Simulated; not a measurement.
# BaAu2: properties at the relaxed cell

An exercise on one series of results from a longer session: the logs are not shown, and one member is left open.

Program: an electronic-structure code. Level of theory: DFT PBE, scalar-relativistic, plane waves, PAW. These are calculated values, not measurements.

1 further run of the same task is left out (set aside as unsound or not needed).

**The structure to begin with**

The structure is hexagonal, space group P6/mmm (No. 191). The conventional cell has a = 4.880 Å, b = 4.880 Å, c = 4.236 Å, α = 90.00°, β = 90.00°, γ = 120.00°. Around Ba (site symmetry 6/mmm) lie 12 Au at 3.52 Å. Au (site symmetry -6m2) is surrounded by 3 Au at 2.82 Å.

As a file:

```
Ba Au
1.0
     4.87957    0.00000    0.00000
    -2.43978    4.22583    0.00000
     0.00000    0.00000    4.23585
Ba Au
1 2
Direct
  0.00000 0.00000 0.00000
  0.33333 0.66667 0.50000
  0.66667 0.33333 0.50000
```

It is the result of an earlier relaxation at this level (volume 29.11 Å³/atom; gap on the mesh: none (metal)).

Set-up of the first run:

input.yaml

```yaml
crystal:
  lattice:
    - [4.8795682725, 0.0, 0.0]
    - [-2.4397841362, 4.2258300835, 0.0]
    - [0.0, 0.0, 4.2358531175]
  atoms:
    - { symbol: Ba, position: [0.0, 0.0, 0.0] }
    - { symbol: Au, position: [0.3333333333, 0.6666666667, 0.5] }
    - { symbol: Au, position: [0.6666666667, 0.3333333333, 0.5] }
basis:
  ecutwfc: 420
kpoints:
  mp_grid: { grid: [12, 12, 10] }
  band_path:
    path:
      - [[0.0, 0.0, 0.0], [0.5, 0.0, 0.0], [0.33333333, 0.33333333, 0.0], [0.0, 0.0, 0.0], [0.0, 0.0, 0.5], [0.5, 0.0, 0.5], [0.33333333, 0.33333333, 0.5], [0.0, 0.0, 0.5]]
      - [[0.5, 0.0, 0.5], [0.5, 0.0, 0.0]]
      - [[0.33333333, 0.33333333, 0.5], [0.33333333, 0.33333333, 0.0]]
    npoints: 14
hamiltonian:
  xc: pbe
scf:
  occupations: { method: gaussian, width: 0.1 }
  n_extra_bands: 7
output:
  forces: true
  stress: true
  eigenvalues: true
  populations: true
  dos: { projected: true, de: 0.02, nscf_kmesh: { grid: [18, 18, 15] } }
  bader: true
  write_density: true
  write_potential: true
  elf: true
  volumetric_format: npy
```

The run is started by

```sh
$ dft run input.yaml --threads 1 --pin off --max-ram 2560MiB --backend cpu --events-out ev --progress --plain --runs-dir out
```

Among the steps run: Bands, states and charges; Back to the database's cell; Point at V/V0 = 0.97; Volume × 1.03; The cell scaled to 0.94 of its volume; Volume × 1.06; Point at V/V0 = 0.91; The cell scaled to 1.10 of its volume; Point at V/V0 = 0.88.

One of the session's tables, all rows but one given; the rest of the session is left out.

It belongs to the step «Energy against volume». 

```
volume (Å³/atom)  energy above the lowest point (meV/atom)  pressure (GPa)
          25.621                                      62.6            6.31
          26.494                                      33.4            4.41
          27.368                                         ?               ?
          28.241                                       3.4            1.28
          29.115                                       0.0           -0.01
          29.988                                       3.2           -1.14
          30.862                                      12.3           -2.14
          32.026                                      32.1           -3.27
```

Q: Estimate the row for volume (Å³/atom) = 27.368 from the others.

Worked estimate for «energy above the lowest point (meV/atom)». A straight line through the neighbours (26.494, 33.4) and (28.241, 3.4) gives 33.4 + (3.4 − 33.4) × (27.368 − 26.494) / (28.241 − 26.494) = 18.4; a parabola fitted to 4 rows on both sides gives 14.1.

The run gave: energy above the lowest point (meV/atom): 14.1; pressure (GPa): 2.70. In «energy above the lowest point (meV/atom)» the line misses by +4.3 and the parabola by 0.0.

Wall-clock times with 3 atoms in the input, where recorded: PBE single point (2 runs), 28 s to 1.7 min each; PBE fixed-volume relaxation (7 runs), 60 to 88 s each; PBE cell relaxation, 2.4 min. They ran on one thread of Intel Xeon Platinum 8259CL (Skylake/Cascade Lake). Each time covers all that its run computed. The hosts were shared, and the program was a development build.
